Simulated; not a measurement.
**ZrGeSe (P4/nmm)**

These are results of an electronic-structure code, DFT PBE, scalar-relativistic, plane waves, PAW, not measurements.

Cutoff 420 eV; k points 10×10×6 on the computed 6-atom cell (Γ-centred); Gaussian smearing, width 0.10 eV; no spin polarisation.

The structure is relaxed at this level of theory with its symmetry kept. Whether it is the stable form of this composition wasn't checked.

```yaml
crystal:
  lattice:
    - [3.73032, 0.00000, 0.00000]
    - [0.00000, 3.73032, 0.00000]
    - [0.00000, 0.00000, 8.38980]
  atoms:
    - { symbol: Zr, position: [0.00000, 0.50000, 0.26186] }
    - { symbol: Zr, position: [0.50000, 0.00000, 0.73814] }
    - { symbol: Ge, position: [0.00000, 0.00000, 0.00000] }
    - { symbol: Ge, position: [0.50000, 0.50000, 0.00000] }
    - { symbol: Se, position: [0.00000, 0.50000, 0.62141] }
    - { symbol: Se, position: [0.50000, 0.00000, 0.37859] }
```

| Item | Value |
| --- | --- |
| Space group | P4/nmm (No. 129) |
| Volume per atom | 19.46 Å³ |
| Formation energy from the elements' standard states (uncorrected) | -1.050 eV/atom |
| Kohn–Sham band gap | none (metal) |
| Density of states at the Fermi level | 0.38 states/eV per cell |
| Löwdin character within 0.5 eV of the Fermi level | Zr 4d 66 %, Ge 4p 15 %, Se 4p 9 % |
| Bulk modulus | 99 GPa |
| Its pressure derivative | 5.3 |
| Bader charges (e) | Zr (2 in the cell) 1.61, Ge (2 in the cell) -0.57, Se (2 in the cell) -1.04 |

1 further run of this set didn't finish or converge.

Cost: 8 runs of about 23 core-minutes in all, on Arm Neoverse V1 (shared hosts).